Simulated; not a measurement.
# SrSnP (P4/nmm): settings compared, part 2 of 2

Earlier steps stand in the parts before.

## (3) Relaxation of cell and atoms, r2SCAN+D3(BJ)

File input.yaml:

```yaml
crystal:
  lattice:
    - [4.38118796, 0.0, 0.0]
    - [0.0, 4.38118796, 0.0]
    - [0.0, 0.0, 8.9822438]
  atoms:
    - { symbol: Sn, position: [0.0, 0.5, 0.05263076] }
    - { symbol: Sn, position: [0.5, 0.0, 0.94736924] }
    - { symbol: Sr, position: [0.5, 0.0, 0.33253539] }
    - { symbol: Sr, position: [0.0, 0.5, 0.66746461] }
    - { symbol: P, position: [0.5, 0.0, 0.67394336] }
    - { symbol: P, position: [0.0, 0.5, 0.32605664] }
hamiltonian:
  xc: r2scan
  pseudopotentials: { kind: paw }
  dispersion: d3bj
kpoints:
  mp_grid: { grid: [6, 6, 3] }
scf:
  occupations: { method: fermi_dirac, width: 0.05 }
output:
  forces: true
  stress: true
  eigenvalues: true
relax:
  f_tol: 0.01
  max_steps: 40
  cell: { stress_tol: 0.05 }
```

Potentials or basis: built-in PAW.

Run with:

```bash
$ dft run input.yaml --threads 2 --pin off --max-ram 5632MiB --backend cpu --events-out ev --progress --plain --runs-dir out
```

The program printed:

```text
Warning: the engine holds no damping parameters fitted to this dispersion correction and functional, so the run takes those fitted to r2scan beside the three-body term, which d3bj leaves out (hamiltonian.dispersion, under Limitations)
Warning: RAYON_NUM_THREADS=2 ignored (pool sized by the plan → 2); use --threads N
[... 11 set-up lines as earlier in the session ...]
Crystal: 6 atoms, lattice volume = 172.412 Å³
Basis set: ecut = 500 eV, 4345 PW (Γ), exchange–correlation on 128×128×288 points (64 copies of the dense FFT grid, shifted against one another)
Bands: 35, of which v1, the nominal top of the filled ones, is band 29 counted from 1 (28 counted from 0)
[... 2 set-up lines as earlier in the session ...]
k-points: 20 of 108
[... 13 set-up lines as earlier in the session ...]
SCF iter   1: F=—  HF=-20711.931549 eV  |F-HF|=—  |Δ(HF+E_count)|=         —  Δρ=3.99e-3  dr2=1.67e-2  dr2_τ=2.31e-2  ethr=1.77e-3  ⟨swp⟩=13.1  Hψ=4322  notcnv=0  defer=2
preconditioner: auto → Kerker (q_TF=auto, 2.275 Å⁻¹)  [metal: Δε(μ)=0.030 eV  Ē_g=7.150 eV  σ=0.050 eV  W_gap=0.15  n_scr=38 (ndim 8)  ℏωp=13.3 eV  f_vac=0.000  D(μ)=2.20/eV (n_scr^D=8)]
SCF iter   2: F=—  HF=-20712.038392 eV  |F-HF|=—  |Δ(HF+E_count)|=   1.07e-1  Δρ=2.32e-3  dr2=7.72e-3  dr2_τ=2.83e-4  ethr=2.87e-5  ⟨swp⟩=2.8  Hψ=1604  notcnv=0  defer=20
SCF iter   3: F=—  HF=-20712.039143 eV  |F-HF|=—  |Δ(HF+E_count)|=   7.51e-4  Δρ=6.95e-4  dr2=1.04e-3  dr2_τ=5.47e-5  ethr=1.33e-5  ⟨swp⟩=2.4  Hψ=1068  notcnv=0  defer=20
SCF iter   4: F=—  HF=-20712.039134 eV  |F-HF|=—  |Δ(HF+E_count)|=   9.25e-6  Δρ=2.07e-4  dr2=2.14e-4  dr2_τ=3.17e-6  ethr=1.80e-6  ⟨swp⟩=2.9  Hψ=1288  notcnv=0  defer=20
SCF iter   5: F=—  HF=-20712.039135 eV  |F-HF|=—  |Δ(HF+E_count)|=   1.23e-6  Δρ=5.00e-5  dr2=1.65e-5  dr2_τ=2.69e-7  ethr=3.69e-7  ⟨swp⟩=2.1  Hψ=818  notcnv=0  defer=20
SCF iter   6: F=—  HF=-20712.039266 eV  |F-HF|=—  |Δ(HF+E_count)|=   1.31e-4  Δρ=1.72e-5  dr2=1.83e-6  dr2_τ=4.48e-8  ethr=2.84e-8  ⟨swp⟩=2.0  Hψ=1059  notcnv=0  defer=20
[... 58 lines left out ...]
SCF iter   7: F=-20712.050519 eV  HF=-20712.050519 eV  |F-HF|=1.09e-11  |Δ(HF+E_count)|=  2.18e-11  Δρ=2.69e-8  dr2=2.24e-12  dr2_τ=1.33e-13  ethr=1.00e-12  ⟨swp⟩=9.2  Hψ=3195  notcnv=0
SCF 5 converged in 7 iterations: F = -20712.050519 eV  dr2 = 2.24e-12
relax step   5: F+E_penalty+E_count = -20712.05051874 eV  Δ(F+E_penalty+E_count) = +2.455e-4 eV  max|allowed force component| = 5.789e-3 eV/Å  Δτ_max = 0.0000 Å  P = +0.001 GPa  Ω = 168.816 Å³  stress off target by 2.13e-2 GPa  SCF on the basis re-selected at this cell (its energy is not comparable with the rows above)  (7 SCF iters)
basis re-selected at this cell: Δ(F+E_penalty+E_count) = +2.455e-4 eV, ΔP = -0.001 GPa vs the last step (what re-selecting the basis moved, of the pressure what is left beyond the Pulay correction that the steps carried, after the strain that the cell walked since its last selection, with what the two solves' SCF thresholds leave and, on support functions, any second-order correction that the steps lacked; it is no measure of the basis error at this ecutwfc). This SCF's stress stands 2.13e-2 GPa from its target on what of the cell is left free (relax.cell.stress_tol is 5.00e-2 GPa) and its largest allowed force component is 5.79e-3 eV/Å (relax.f_tol is 1.00e-2 eV/Å): within both
SCF converged after 7 iterations
Free energy (F): -20712.050519 eV
Harris-Foulkes:  -20712.050519 eV  (|F-HF|=1.09e-11)
Internal energy: -20712.034288 eV  (E = F + TS)
E sigma→0 (E₀):  -20712.042404 eV
Entropy (-TS):   -0.016230 eV (-2.705 meV/atom)
Fermi energy:    7.992789 eV
--- Per-component energies (eV) ---
  E_band       = -432.530211
  E_kinetic    = 1005.257831
  E_local      = -3900.534280  (includes V_loc(G=0)·N_el)
  E_nonlocal   = 404.256427
  E_hartree    = 1772.343485
  E_xc         = -1194.119989
  E_vxc        = -695.113011  (∫ρ·V_xc dr)
  E_paw        = -14902.830820  (= ΣΔE_a)
  E_vpaw       = -828.763502  (= ΣTr[D̂ρ^β])
  E_aug_tail   = -0.000001  (compensation charges beyond the density's cutoff)
  E_vtau       = 37.679271  (kinetic-family band-sum trace: ∫τ·v_τ [+ j·A + Jᵃ·Aᵃ] dr)
  E_ewald      = -3896.457975
  E_disp       = -0.945849  (pairwise vdW)
  E_core_change = 0.996882  (= ΣΔE_core)
  E_smearing   = -0.016230  (= −TS)
  E_closure    = 0.000000  (closes the sum)
  Σ components = -20712.050519   (vs F -20712.050519, Δ=0.00e0)
--- Forces (eV/Å), atoms counted from 1 ---
  atom   1  Sn     0.00000000     0.00000000     0.00578899
  atom   2  Sn    -0.00000000    -0.00000000    -0.00578899
  atom   3  Sr    -0.00000000     0.00000000     0.00035107
  atom   4  Sr     0.00000000    -0.00000000    -0.00035107
  atom   5  P      0.00000000     0.00000000     0.00073428
  atom   6  P      0.00000000    -0.00000000    -0.00073428
  max |Σ_I F_I| component: 7.59e-19 eV/Å
--- Stress (GPa, compression-positive) ---
        0.012121      -0.000000      -0.000000
       -0.000000       0.012121       0.000000
       -0.000000       0.000000      -0.021274
  P = ⅓ Tr σ = 0.0010 GPa (0.010 kbar)
--- Band table (eV; the first three rows and the last of 20) ---
  k-point 0: bands = ["-28.1479", "-28.1369", "-14.3399", "-14.2641", "-14.2127", "-14.1729", "-14.1278", "-14.1278", "-14.1266", "-14.1266", "-14.1152", "-14.0425", "-9.7697", "-9.6608", "-9.5235", "-9.5235", "-9.4764", "-9.4764", "-3.2212", "-2.3370", "-0.5545", "3.3217", "5.1586", "6.2285", "6.2285", "6.5160", "7.3791", "7.3791", "8.0394", "8.0394", "9.4274", "10.4738", "11.0223", "12.0337", "12.2635"]
  k-point 1: bands = ["-28.1479", "-28.1370", "-14.3399", "-14.2641", "-14.2128", "-14.1730", "-14.1278", "-14.1278", "-14.1266", "-14.1266", "-14.1152", "-14.0425", "-9.7645", "-9.6659", "-9.5228", "-9.5228", "-9.4771", "-9.4771", "-3.1044", "-2.4986", "-0.5123", "3.0158", "5.9006", "6.2244", "6.2244", "6.7110", "7.2072", "7.2072", "8.4038", "8.4038", "9.4680", "9.5103", "10.2624", "11.4433", "11.4433"]
  k-point 2: bands = ["-28.1460", "-28.1365", "-14.3288", "-14.2529", "-14.2177", "-14.1865", "-14.1455", "-14.1296", "-14.1202", "-14.1147", "-14.1133", "-14.0449", "-9.7628", "-9.6761", "-9.5489", "-9.5170", "-9.5155", "-9.4746", "-3.0483", "-2.2469", "-0.3749", "3.0361", "4.9799", "5.0251", "6.2826", "6.8104", "6.8173", "7.0895", "8.0139", "8.2643", "10.1384", "10.9121", "11.0339", "11.9743", "12.6025"]
  k-point 19: bands = ["-28.1333", "-28.1333", "-14.2504", "-14.2504", "-14.1718", "-14.1718", "-14.1396", "-14.1396", "-14.1324", "-14.1324", "-14.1288", "-14.1288", "-9.6892", "-9.6892", "-9.6341", "-9.6341", "-9.5651", "-9.5651", "-2.2480", "-2.2480", "1.6467", "1.6467", "4.0734", "4.0734", "5.9587", "5.9587", "5.9930", "5.9930", "7.1587", "7.1587", "9.5114", "9.5114", "10.9817", "10.9817", "13.1351"]
--- Relaxed structure (4 steps of the walk, 3 accepted, 1 SCFs on fresh bases) ---
  F+E_penalty+E_count = -20712.05051874 eV   max|allowed force component| = 5.789e-3 eV/Å   (the final SCF, on the basis selected at the relaxed cell)
  cell:  # Å, volume = 168.8156 Å³
    - [4.347156336508772, 4.548107863885015e-34, -1.0612251682398369e-33]
    - [-7.580179773141692e-34, 4.347156336508772, 5.306125841199184e-34]
    - [-1.5540767342514875e-33, 1.0878537139760412e-33, 8.933095254074747]
  atoms:
    - { symbol: Sn, position: [-1.2466520499752027e-34, 0.5, 0.05155792304105113] }
    - { symbol: Sn, position: [0.5, 0.0, 0.9484420769589488] }
    - { symbol: Sr, position: [0.5, 0.0, 0.332970432691733] }
    - { symbol: Sr, position: [-2.1979540275044929e-35, 0.5, 0.667029567308267] }
    - { symbol: P, position: [0.5, -2.1382117680737565e-50, 0.6738784952872438] }
    - { symbol: P, position: [2.0331074754416534e-34, 0.5, 0.3261215047127563] }
```

Wall time 17 s (2 threads of AMD EPYC 9R45 (Zen 5), shared host); peak memory 0.87 GiB.

Results:

```
Free energy                            : -20712.0505 eV
Relaxed volume                         : 28.14 Å³/atom
Relaxed cell                           : a = 4.347 Å, b = 4.347 Å, c = 8.933 Å, α = 90.00°, β = 90.00°, γ = 90.00°
Space group after relaxing (to 0.05 Å) : P4/nmm (No. 129)
Energy gained by relaxing              : 1.9 meV/atom
Ionic steps                            : 4
Pressure after relaxing                : 0.0 GPa
Largest force after relaxing           : 0.006 eV/Å
Band gap on the k mesh                 : none (metal or under the smearing width)
```

Forces on the atoms (eV/Å):
```
Sn   0.000  0.000  0.006
Sn   0.000  0.000 -0.006
Sr   0.000  0.000  0.000
Sr   0.000  0.000  0.000
P    0.000  0.000  0.001
P    0.000  0.000 -0.001
```

The path:
```
step  energy change (eV)  largest force (eV/Å)  volume (Å³)
   1              0.0000                0.0398       172.41
   2             -0.0110                0.0268       169.52
   3             -0.0115                0.0058       168.82
   4             -0.0113                0.0058       168.82
```

Final structure:
```
CELL_PARAMETERS angstrom
4.34716 0.00000 0.00000
0.00000 4.34716 0.00000
0.00000 0.00000 8.93310
ATOMIC_POSITIONS crystal
Sn 0.00000 0.50000 0.05156
Sn 0.50000 0.00000 0.94844
Sr 0.50000 0.00000 0.33297
Sr 0.00000 0.50000 0.66703
P 0.50000 0.00000 0.67388
P 0.00000 0.50000 0.32612
```

Caveat: the plane-wave basis is chosen anew once the cell has moved, so the energies of steps on either side of that aren't comparable; pairwise dispersion overbinds metals, which lowers pressure and volume; the PAW data sets come from PBE, with cores solved anew for the run's functional, which leaves a small shift of forces and pressure; the dispersion damping was fitted for another functional or another form of the correction.

## (4) Relaxation of cell and atoms, r2SCAN+D3(BJ)-ATM

input.yaml, as its differences from that of step 3:

```diff
@@ -15,3 +15,3 @@
   pseudopotentials: { kind: paw }
-  dispersion: d3bj
+  dispersion: d3bjatm
 kpoints:
```

Run with:

```bash
$ dft run input.yaml --threads 2 --pin off --max-ram 5632MiB --backend cpu --events-out ev --progress --plain --runs-dir out
```

Wall time 17 s (2 threads of AMD EPYC 9R45 (Zen 5), shared host); peak memory 0.87 GiB.

It converged, with:

```
Free energy                            : -20711.9531 eV
Relaxed volume                         : 28.24 Å³/atom
Relaxed cell                           : a = 4.353 Å, b = 4.353 Å, c = 8.944 Å, α = 90.00°, β = 90.00°, γ = 90.00°
Space group after relaxing (to 0.05 Å) : P4/nmm (No. 129)
Energy gained by relaxing              : 1.3 meV/atom
Ionic steps                            : 4
Pressure after relaxing                : 0.0 GPa
Largest force after relaxing           : 0.004 eV/Å
Band gap on the k mesh                 : none (metal or under the smearing width)
```

Forces in eV/Å, atoms in the order of the input:
```
Sn   0.000  0.000  0.004
Sn   0.000  0.000 -0.004
Sr   0.000  0.000  0.000
Sr   0.000  0.000  0.000
P    0.000  0.000  0.000
P    0.000  0.000  0.000
```

Step by step:
| step | energy change (eV) | largest force (eV/Å) | volume (Å³) |
| --- | --- | --- | --- |
| 1 | 0.0000 | 0.0394 | 172.41 |
| 2 | -0.0076 | 0.0212 | 170.03 |
| 3 | -0.0079 | 0.0037 | 169.47 |
| 4 | -0.0077 | 0.0037 | 169.47 |

Final structure:
```cif
data_structure
_symmetry_space_group_name_H-M 'P 1'
_symmetry_Int_Tables_number 1
_cell_length_a 4.3529
_cell_length_b 4.3529
_cell_length_c 8.9439
_cell_angle_alpha 90.000
_cell_angle_beta 90.000
_cell_angle_gamma 90.000
_cell_volume 169.47
loop_
_atom_site_label
_atom_site_type_symbol
_atom_site_fract_x
_atom_site_fract_y
_atom_site_fract_z
_atom_site_occupancy
Sn1 Sn 0.00000 0.50000 0.05164 1
Sn2 Sn 0.50000 0.00000 0.94836 1
Sr1 Sr 0.50000 0.00000 0.33304 1
Sr2 Sr 0.00000 0.50000 0.66696 1
P1 P 0.50000 0.00000 0.67400 1
P2 P 0.00000 0.50000 0.32600 1
```

Levels at points of the mesh, in eV from the Fermi level:
```csv
k point,band 26,band 27,band 28,band 29,band 30,band 31,band 32,band 33
"(0.00, 0.00, 0.00)",-1.48,-0.62,-0.62,0.05,0.05,1.44,2.48,3.02
"(0.00, -0.50, 0.00)",-2.03,-1.67,-1.67,1.49,1.49,1.76,1.76,3.16
"(-0.50, -0.50, 0.00)",-2.40,-1.66,-1.66,-1.46,-1.46,2.88,2.88,3.36
```

Caveat: the plane-wave basis is chosen anew once the cell has moved, so the energies of steps on either side of that aren't comparable; pairwise dispersion overbinds metals, which lowers pressure and volume; the PAW data sets come from PBE, with cores solved anew for the run's functional, which leaves a small shift of forces and pressure.

## (5) Relaxation of cell and atoms, r2SCAN+D4

input.yaml, as its differences from that of step 4:

```diff
@@ -15,3 +15,3 @@
   pseudopotentials: { kind: paw }
-  dispersion: d3bjatm
+  dispersion: d4
 kpoints:
@@ -24,2 +24,6 @@
   eigenvalues: true
+  write_density: true
+  write_potential: true
+  elf: true
+  volumetric_format: npy
 relax:
```

Run with:

```bash
$ dft run input.yaml --threads 2 --pin off --max-ram 5632MiB --backend cpu --events-out ev --progress --plain --runs-dir out
```

Run time: 18 s. Hardware: 2 threads of AMD EPYC 9R45 (Zen 5), shared host; peak memory 0.87 GiB.

It converged, with:

```yaml
Free_energy: -20711.6828 eV
Relaxed_volume: 28.38 Å³/atom
Relaxed_cell: a = 4.360 Å, b = 4.360 Å, c = 8.957 Å, α = 90.00°, β = 90.00°, γ = 90.00°
Space_group_after_relaxing_to_0.05_Å: P4/nmm (No. 129)
Energy_gained_by_relaxing: 0.7 meV/atom
Ionic_steps: 4
Pressure_after_relaxing: 0.0 GPa
Band_gap_on_the_k_mesh: none (metal or under the smearing width)
```

The path:
| step | energy change (eV) | largest force (eV/Å) | volume (Å³) |
| --- | --- | --- | --- |
| 1 | 0.0000 | 0.0393 | 172.41 |
| 2 | -0.0043 | 0.0126 | 170.52 |
| 3 | -0.0044 | 0.0010 | 170.26 |
| 4 | -0.0043 | 0.0010 | 170.26 |

Final structure:
```
CELL_PARAMETERS angstrom
4.35992 0.00000 0.00000
0.00000 4.35992 0.00000
0.00000 0.00000 8.95702
ATOMIC_POSITIONS crystal
Sn 0.00000 0.50000 0.05175
Sn 0.50000 0.00000 0.94825
Sr 0.50000 0.00000 0.33306
Sr 0.00000 0.50000 0.66694
P 0.50000 0.00000 0.67414
P 0.00000 0.50000 0.32586
```

Levels at points of the mesh, in eV from the Fermi level:
| k point | band 25 | band 26 | band 27 | band 28 | band 29 | band 30 | band 31 | band 32 | band 33 | band 34 |
| --- | --- | --- | --- | --- | --- | --- | --- | --- | --- | --- |
| (0.00, 0.00, 0.00) | -1.76 | -1.49 | -0.63 | -0.63 | 0.05 | 0.05 | 1.44 | 2.48 | 3.00 | 4.00 |
| (0.00, -0.50, 0.00) | -2.02 | -2.02 | -1.67 | -1.67 | 1.49 | 1.49 | 1.74 | 1.74 | 3.15 | 3.15 |
| (-0.50, -0.50, 0.00) | -2.39 | -2.39 | -1.67 | -1.67 | -1.46 | -1.46 | 2.88 | 2.88 | 3.36 | 3.36 |

Caveat: the plane-wave basis is chosen anew once the cell has moved, so the energies of steps on either side of that aren't comparable; pairwise dispersion overbinds metals, which lowers pressure and volume; the PAW data sets come from PBE, with cores solved anew for the run's functional, which leaves a small shift of forces and pressure.

## (6) Relaxation of cell and atoms, r2SCAN+rVV10

input.yaml, as its differences from that of step 5:

```diff
@@ -15,3 +15,3 @@
   pseudopotentials: { kind: paw }
-  dispersion: d4
+  dispersion: rvv10
 kpoints:
@@ -24,6 +24,2 @@
   eigenvalues: true
-  write_density: true
-  write_potential: true
-  elf: true
-  volumetric_format: npy
 relax:
```

Potentials or basis: built-in PAW.

Run with:

```bash
$ dft run input.yaml --threads 2 --pin off --max-ram 5632MiB --backend cpu --events-out ev --progress --plain --runs-dir out
```

The program printed:

```text
Warning: RAYON_NUM_THREADS=2 ignored (pool sized by the plan → 2); use --threads N
[... 5 set-up lines as earlier in the session ...]
Functional definition: r2SCAN+rVV10
[... 4 set-up lines as earlier in the session ...]
  correlation = r2scan_c + rvv10(11.95, 0.0093)
[... 133 lines left out ...]
  k-point 2: bands = ["-28.1854", "-28.1761", "-14.3683", "-14.2932", "-14.2588", "-14.2280", "-14.1872", "-14.1715", "-14.1620", "-14.1568", "-14.1553", "-14.0880", "-9.8046", "-9.7185", "-9.5924", "-9.5609", "-9.5592", "-9.5189", "-3.1001", "-2.3036", "-0.4312", "2.9705", "4.9128", "4.9561", "6.2170", "6.7432", "6.7469", "7.0256", "7.9439", "8.1819", "10.0465", "10.8227", "10.9403", "11.8741", "12.5213"]
  k-point 19: bands = ["-28.1729", "-28.1729", "-14.2910", "-14.2910", "-14.2132", "-14.2132", "-14.1817", "-14.1817", "-14.1741", "-14.1741", "-14.1706", "-14.1706", "-9.7315", "-9.7315", "-9.6769", "-9.6769", "-9.6088", "-9.6088", "-2.3032", "-2.3032", "1.5841", "1.5841", "4.0098", "4.0098", "5.8935", "5.8935", "5.9180", "5.9180", "7.0891", "7.0891", "9.4219", "9.4219", "10.8880", "10.8880", "13.0438"]
--- Relaxed structure (4 steps of the walk, 3 accepted, 1 SCFs on fresh bases) ---
  F+E_penalty+E_count = -20703.32730305 eV   max|allowed force component| = 1.462e-3 eV/Å   (the final SCF, on the basis selected at the relaxed cell)
  cell:  # Å, volume = 169.5445 Å³
    - [4.353980564378484, -6.822161795827523e-34, -1.1749278648369623e-33]
    - [-6.822161795827523e-34, 4.353980564378484, -2.2740539319425076e-34]
    - [-2.4088189380898054e-33, -4.662230202754462e-34, 8.943568336257282]
  atoms:
    - { symbol: Sn, position: [-2.8733669838730594e-35, 0.5, 0.05160521136489605] }
    - { symbol: Sn, position: [0.5, 9.158141781268738e-37, 0.9483947886351041] }
    - { symbol: Sr, position: [0.5, -1.831628356253737e-36, 0.33272528469181095] }
    - { symbol: Sr, position: [-3.422855490749173e-35, 0.5, 0.6672747153081893] }
    - { symbol: P, position: [0.5, 9.158141781268631e-37, 0.6738517141675907] }
    - { symbol: P, position: [4.682099985673627e-35, 0.5, 0.3261482858324094] }
```

Run time: 36 s. Hardware: 2 threads of AMD EPYC 9R45 (Zen 5), shared host; peak memory 1 GiB.

Results:

```
Free energy                            : -20703.3273 eV
Relaxed volume                         : 28.26 Å³/atom
Relaxed cell                           : a = 4.354 Å, b = 4.354 Å, c = 8.944 Å, α = 90.00°, β = 90.00°, γ = 90.00°
Space group after relaxing (to 0.05 Å) : P4/nmm (No. 129)
Energy gained by relaxing              : 1.2 meV/atom
Ionic steps                            : 4
Pressure after relaxing                : 0.0 GPa
Band gap on the k mesh                 : none (metal or under the smearing width)
```

Step by step:
| step | energy change (eV) | largest force (eV/Å) | volume (Å³) |
| --- | --- | --- | --- |
| 1 | 0.0000 | 0.0619 | 172.41 |
| 2 | -0.0072 | 0.0166 | 170.09 |
| 3 | -0.0076 | 0.0015 | 169.54 |
| 4 | -0.0074 | 0.0015 | 169.54 |

Final structure:
```
Sn Sr P
1.0
     4.35398    0.00000    0.00000
     0.00000    4.35398    0.00000
     0.00000    0.00000    8.94357
Sn Sr P
2 2 2
Cartesian
  0.0000 2.1770 0.4615
  2.1770 0.0000 8.4820
  2.1770 0.0000 2.9758
  0.0000 2.1770 5.9678
  2.1770 0.0000 6.0266
  0.0000 2.1770 2.9169
```

Levels at points of the mesh, in eV from the Fermi level:
```
             k point  band 25  band 26  band 27  band 28  band 29  band 30  band 31  band 32  band 33  band 34
  (0.00, 0.00, 0.00)    -1.76    -1.49    -0.61    -0.61     0.05     0.05     1.41     2.46     3.01     4.01
 (0.00, -0.50, 0.00)    -2.02    -2.02    -1.66    -1.66     1.49     1.49     1.75     1.75     3.13     3.13
(-0.50, -0.50, 0.00)    -2.39    -2.39    -1.66    -1.66    -1.47    -1.47     2.88     2.88     3.34     3.34
```

Caveat: the plane-wave basis is chosen anew once the cell has moved, so the energies of steps on either side of that aren't comparable; pairwise dispersion overbinds metals, which lowers pressure and volume; the PAW data sets come from PBE, with cores solved anew for the run's functional, which leaves a small shift of forces and pressure.

## (7) Overview

```tsv
level	gap on the mesh (eV)	pressure (GPa)	relaxed volume (Å³/atom)
r2SCAN	none	0.0	28.69
r2SCAN+D3(BJ)	none	0.0	28.14
r2SCAN+D3(BJ)-ATM	none	0.0	28.24
r2SCAN+D4	none	0.0	28.38
r2SCAN+rVV10	none	0.0	28.26
```

Alike in all rows: task relaxation of cell and atoms; potentials or basis built-in PAW; no spin polarisation; cell relaxed; k mesh 6 × 6 × 3; cutoff (eV) 500; smearing fermi-dirac 0.05 eV.

Caveats: the plane-wave basis is chosen anew once the cell has moved, so the energies of steps on either side of that aren't comparable; the PAW data sets come from PBE, with cores solved anew for the run's functional, which leaves a small shift of forces and pressure; pairwise dispersion overbinds metals, which lowers pressure and volume (some runs); the dispersion damping was fitted for another functional or another form of the correction (some runs).

Total energies depend on the potentials used, so only differences within one code and one set of settings carry meaning.
